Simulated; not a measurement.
# Mn3GaN, relaxed

Aim: in Mn3GaN, a database entry, slightly rescaled, relax the atoms in a fixed cell, then read levels, charges and fields where it ends.

Method: DFT, PBE, non-collinear spin, plane waves, PAW.

### 1 The structure

The structure is cubic, space group Pm-3m (No. 221). The conventional cell has a = 3.952 Å, b = 3.952 Å, c = 3.952 Å, α = 90.00°, β = 90.00°, γ = 90.00°. Ga (site symmetry m-3m) has 12 Mn at 2.79 Å as nearest neighbours. Mn (site symmetry 4/mmm) has 2 N at 1.98 Å as nearest neighbours. Around N (site symmetry m-3m) lie 6 Mn at 1.98 Å.

In its conventional cell, by symmetry (the run takes the cell typed in the input):

```cif
data_structure
_symmetry_space_group_name_H-M 'Pm-3m'
_symmetry_Int_Tables_number 221
_cell_length_a 3.9522
_cell_length_b 3.9522
_cell_length_c 3.9522
_cell_angle_alpha 90.000
_cell_angle_beta 90.000
_cell_angle_gamma 90.000
_cell_volume 61.73
loop_
_atom_site_label
_atom_site_type_symbol
_atom_site_symmetry_multiplicity
_atom_site_Wyckoff_symbol
_atom_site_fract_x
_atom_site_fract_y
_atom_site_fract_z
_atom_site_occupancy
Ga1 Ga 1 a 0.00000 0.00000 0.00000 1
Mn1 Mn 3 c 0.00000 0.50000 0.50000 1
N1 N 1 b 0.50000 0.50000 0.50000 1
```

It starts from an earlier solution of the starting cell (checkpoint.read).

### 2 The walk to rest

input.yaml

```yaml
crystal:
  lattice:
    - [3.952185, 0.0, 0.0]
    - [0.0, 3.952185, 0.0]
    - [0.0, 0.0, 3.952185]
  atoms:
    - { symbol: Ga, position: [0.0, 0.0, 0.0] }
    - { symbol: Mn, position: [0.0, 0.5, 0.5], spin: 4.5, spin_axis: [1.0, 0.0, 0.0] }
    - { symbol: Mn, position: [0.5, 0.0, 0.5], spin: 4.5, spin_axis: [-0.5, 0.86602, 0.0] }
    - { symbol: Mn, position: [0.5, 0.5, 0.0], spin: 4.5, spin_axis: [-0.49999, -0.86603, 0.0] }
    - { symbol: "N", position: [0.5, 0.5, 0.5] }
kpoints:
  mp_grid: { grid: [6, 6, 6], shift: [0, 0, 0] }
magnetization:
  noncollinear: true
  spin_orbit: false
scf:
  occupations: { method: fermi_dirac }
  lower_state_search: "off"
hamiltonian:
  pseudopotentials: { kind: paw }
  xc: pbe
basis:
  ecutwfc: 420
  fft_grid_basis: typed
relax:
  max_steps: 60
  f_tol: 0.03
output:
  forces: true
  stress: true
  eigenvalues: true
  bader: true
  populations: true
  elf: true
  write_potential: true
  volumetric_format: npy
  dos:
    e_range: [-12, 8]
    de: 0.05
    projected: { site_lists: { Ga: [Ga], Mn: [Mn], "N": ["N"] } }
    method: { smearing: { sigma: 0.1, scheme: gaussian } }
checkpoint:
  read: saved_state
```

The run is started by

```sh
$ dft run input.yaml --threads 2 --pin off --max-ram 3584MiB --backend cpu --events-out ev --progress --plain --runs-dir out
```

The program printed (excerpt; [...] marks lines left out):

```text
Warning: output.stress: scf.convergence.dr2_threshold = 1e-7 eV (the SCF's general default) is looser than the 5e-10 eV advised for a printed stress (1e-10 eV for each atom of the cell: 5). What an SCF threshold leaves in a stress goes as its square root, and in the free energy as the [...]
Warning: checkpoint.read: basis.xc_grid differs: saved 1, current 2 (points along each axis for each point of the dense box; where the key is left out runs that use forces, runs that use the stress, dielectric runs by a finite field, finite-displacement phonons, runs of [...]
Warning: RAYON_NUM_THREADS=2 ignored (pool sized by the plan → 2); use --threads N
[...]
Pseudopotentials: kind: paw
Pseudopotential: Ga, paw, valence charge 13, recommended cutoff 420 eV (normal), Ga.paw
Pseudopotential: Mn, paw, valence charge 15, recommended cutoff 420 eV (normal), Mn.paw
Pseudopotential: N, paw, valence charge 5, recommended cutoff 420 eV (normal), N.paw
Functional definition: PBE
[...]
Crystal: 5 atoms, lattice volume = 61.732 Å³
Basis set: ecut = 420 eV, 1213 PW (Γ), exchange–correlation on 54×54×54 points (8 copies of the dense FFT grid, shifted against one another)
Bands: 76, of which v1, the nominal top of the filled ones, is band 63 counted from 1 (62 counted from 0)
Symmetry: 8 space group operations + 8 with time reversal
Moments: of one size on atoms that these operations exchange, one fixing the others by the rotation that the starting moments gave each, and all in one plane where the starting moments lie in one or along one axis (crystal.symmetry.detect: false holds none)
k-points: 64 of 216
[...]
Starting moments: Σ|m| = 13.5 μB on 3 of 5 sites; this step starts from the density that it was given
[...]
SCF iter   1: F=—  HF=-15864.913843 eV  |F-HF|=—  |Δ(HF+E_count)|=         —  Δρ=8.30e-3  dr2=1.10e-3  dr2_m=1.94e-2  ethr=2.16e-6  |M|=1.62e-3 ∫|m|=8.85e0 μB  |m|>n=0.0e0 m-floor=0.0e0 τ_xc=6.1e-1 mc-row=0.0e0  β_m=1.00  ⟨swp⟩=2.2  Hψ=24351  notcnv=0
[...]
spin=Noncollinear: Kerker preconditioning applied to the charge; magnetization (m_x, m_y, m_z) channels mix plain (no charge-response kernel on spin).
[...]
spin-set hold released at iteration 8 (site moments contracting): the magnetisation degrees of freedom join the quasi-Newton model from the next iteration; the mixer history was flushed
[...]
SCF iter  10: F=—  HF=-15865.039560 eV  |F-HF|=—  |Δ(HF+E_count)|=   2.55e-4  Δρ=1.56e-4  dr2=1.69e-5  dr2_m=6.25e-7  ethr=6.52e-10  |M|=1.15e-3 ∫|m|=8.86e0 μB  |m|>n=0.0e0 m-floor=0.0e0 τ_xc=1.9e-1 mc-row=0.0e0  β_m=0.56  ⟨swp⟩=3.0  Hψ=10295  notcnv=0
```

### 3 The output, continued

The log, continued (excerpt; [...] marks lines left out):

```text
SCF iter  11: F=—  HF=-15865.039559 eV  |F-HF|=—  |Δ(HF+E_count)|=   8.24e-7  Δρ=5.92e-5  dr2=2.48e-6  dr2_m=5.29e-7  ethr=6.52e-10  |M|=1.60e-3 ∫|m|=8.86e0 μB  |m|>n=0.0e0 m-floor=0.0e0 τ_xc=1.9e-1 mc-row=0.0e0  β_m=0.70  ⟨swp⟩=2.0  Hψ=9248  notcnv=0
[...]
SCF iter  13: F=-15865.039560 eV  HF=-15865.039560 eV  |F-HF|=3.31e-8  |Δ(HF+E_count)|=   3.10e-8  Δρ=1.12e-5  dr2=6.26e-8  dr2_m=2.85e-8  ethr=1.59e-10  |M|=1.15e-3 ∫|m|=8.86e0 μB  |m|>n=0.0e0 m-floor=0.0e0 τ_xc=1.9e-1 mc-row=0.0e0  ⟨swp⟩=6.0  Hψ=32702  notcnv=0
[...]
relax step   1: F+E_penalty+E_count = -15865.03955963 eV  Δ(F+E_penalty+E_count) = +0.000e0 eV  max|allowed force component| = 4.645e-28 eV/Å  Δτ_max = 0.0000 Å  (13 SCF iters, accepted)
SCF converged after 13 iterations
Magnetization: |M| = 0.0011 μB,  M = (+0.0007, +0.0009, +0.0000) μB
Absolute magnetization: 8.8904 μB (∫|m|, with the PAW one-centre terms)
[...]
  F+E_penalty+E_count = -15865.03955963 eV   max|allowed force component| = 4.645e-28 eV/Å
  atoms:
    - { symbol: Ga, position: [0.0, 0.0, 0.0] }
    - { symbol: Mn, position: [0.0, 0.5, 0.5] }
    - { symbol: Mn, position: [0.5, 0.0, 0.5] }
    - { symbol: Mn, position: [0.5, 0.5, 0.0] }
    - { symbol: N, position: [0.5, 0.5, 0.5] }
--- Löwdin populations: 5 sites ---
  site symbol       q [e]
     0     Ga     14.0362
     1     Mn     14.2678
     2     Mn     14.2678
     3     Mn     14.2678
     4      N      5.8159
  spilling = 0.005469 (of n_electrons = 63.000000)
--- Bader charges: 5 sites ---
  site symbol  charge [e]  shift [e]  m_x [muB]  m_y [muB]  m_z [muB]
     0     Ga     -0.2913     0.0000     0.0000     0.0000     0.0000
     1     Mn      0.6200     0.0021     2.8121     0.0001     0.0000
     2     Mn      0.6200     0.0021    -1.4047     2.4362     0.0000
     3     Mn      0.6200     0.0021    -1.4066    -2.4353     0.0000
     4      N     -1.5687     0.0063     0.0000     0.0000     0.0000
  estimated error of the sums over rays = 5.8e-4 e
```

Run time: 86 s. Hardware: 2 threads of Arm Neoverse V2, shared host; peak memory 0.82 GiB.

Symmetry fixes every atom, so the forces vanish and nothing can move.

### 4 Density of states

States per cell by energy window, from dos.tsv and pdos.tsv (Gaussian smearing of 0.1 eV; eV from the Fermi level):

```csv
from,to,total,Ga s,Ga p,Mn d,N p
-8.0,-7.0,2.04,0.23,0.15,0.47,0.92
-7.0,-6.0,2.53,0.48,0.10,0.79,1.03
-6.0,-5.0,2.32,0.07,0.06,0.61,1.46
-5.0,-4.0,0.77,0.01,0.22,0.34,0.13
-4.0,-3.0,4.42,0.04,1.01,3.07,0.09
-3.0,-2.0,5.24,0.01,0.45,4.56,0.07
-2.0,-1.0,5.12,0.05,0.26,4.44,0.20
-1.0,0.0,3.45,0.08,0.30,2.82,0.12
0.0,1.0,5.62,0.02,0.17,5.11,0.09
```

The bands computed are complete only to about 1.7 eV above the Fermi level.

### 5 Charges and moments

Gathered by element (positive charge: electrons given up): Löwdin charges also hold the electrons that the projection spills.

```csv
element,atoms,Bader charge (e),Bader volume (Å³),Löwdin charge (e),"Bader moment, size (μB)"
Ga,1,-0.29,17.0,-1.04,0.00
Mn,3,+0.62,11.8,+0.73,2.81
N,1,-1.57,9.4,-0.82,0.00
```

The Löwdin projection spills 0.5 % of the electrons and depends on the orbitals chosen; where it disagrees with Bader's partition, neither is an observable.

The main site moments: Mn2 along (1.00, 0.00, 0.00), Mn3 along (-0.50, 0.87, 0.00), Mn4 along (-0.50, -0.87, 0.00).

### 6 Maps of the fields

Maps in the plane spanned by a and c at height 0.500 along b (axes of the input's cell), one cell: a runs left to right (12 points from zero), c bottom to top (12 points), 90° apart. These are the smooth PAW fields, not the true ones near the nuclei. The spin map shows the x component.

Valence density. Ten steps from '0' (0.13 e/Å³) to '9' (28.40 e/Å³), finer at the low end (step k begins (100^(k/10) - 1)/99 of the way up):
```
000137873100
000013431000
110011211001
431113331113
873134543137
984235553248
873134543137
431113331113
110011211001
000013431000
000137873100
000148984100
```

Spin density. Values in e/Å³, 12 rows by 12 columns:
```
 0.00  0.00 -0.02 -0.06 -0.26 -1.02 -1.27 -1.02 -0.26 -0.06 -0.02  0.00
 0.03  0.02  0.00 -0.03 -0.11 -0.20 -0.15 -0.20 -0.11 -0.03  0.00  0.02
 0.12  0.09  0.04  0.00 -0.02 -0.02 -0.01 -0.02 -0.02  0.00  0.04  0.09
 0.58  0.40  0.14  0.02 -0.01  0.01  0.04  0.01 -0.01  0.02  0.14  0.40
 3.05  1.58  0.28  0.03 -0.04 -0.04  0.11 -0.04 -0.04  0.03  0.28  1.58
 5.73  2.54  0.30  0.02 -0.07 -0.22  0.00 -0.22 -0.07  0.02  0.30  2.54
 3.05  1.58  0.28  0.03 -0.04 -0.04  0.11 -0.04 -0.04  0.03  0.28  1.58
 0.58  0.40  0.14  0.02 -0.01  0.01  0.04  0.01 -0.01  0.02  0.14  0.40
 0.12  0.09  0.04  0.00 -0.02 -0.02 -0.01 -0.02 -0.02  0.00  0.04  0.09
 0.03  0.02  0.00 -0.03 -0.11 -0.20 -0.15 -0.20 -0.11 -0.03  0.00  0.02
 0.00  0.00 -0.02 -0.06 -0.26 -1.02 -1.27 -1.02 -0.26 -0.06 -0.02  0.00
-0.01 -0.01 -0.02 -0.06 -0.26 -1.62 -2.86 -1.62 -0.26 -0.06 -0.02 -0.01
```

Atoms within 0.2 Å of the plane, in fractions of a and c: Mn at (0.00, 0.50), Mn at (0.50, 0.00), N at (0.50, 0.50).

Along short contacts, where the density is least:

```csv
contact,length (Å),minimum at (fraction),density (e/Å³)
Mn2–N5,1.976,deep in a PAW sphere,–
Ga1–Mn2,2.795,0.50,0.223
```

```
fraction  Mn2–N5  Ga1–Mn2
     0.2    11.6      2.7
     0.3    3.96     0.58
     0.4    1.18    0.282
     0.5   0.695    0.223
     0.6   0.946    0.281
     0.7    1.73    0.839
     0.8    2.98     5.05
```

(Smooth valence density in e/Å³ at fractions of each contact.)

### 7 Results

```
                                                 quantity                          value
                                                    moves                              0
                                            energy gained                   0.0 meV/atom
                                             largest move                         0.00 Å
                     space group (0.01 Å), before / after                  Pm-3m / Pm-3m
                          pressure left in the fixed cell                       -8.5 GPa
                                                character                          metal
density of states, mean within 0.25 eV of the Fermi level            2.4 per eV per cell
                                            Bader charges  Ga -0.29, Mn +0.62, N -1.57 e
                                               net moment               0.00 μB per cell
                                           largest moment    2.81 μB on Mn (Bader basin)
```

In the fixed cell the atoms end where they began within the cell. The fixed cell still holds a mean pressure of -8.5 GPa, so it would shrink if let free. The run held to 8 symmetry operations, so a lower structure without them is not ruled out. The cell is metallic; within 0.25 eV of the Fermi level the density of states averages 2.4 per eV per cell, mostly Mn d (87 %). Mn loses most charge (+0.62 e on average) and N gains most (-1.57 e). The largest spin moment is 2.81 μB on Mn, and the net moment 0.00 μB per cell.

Keep in mind: one start, so the state may not be the lowest; the SCF threshold is loose for a stress.
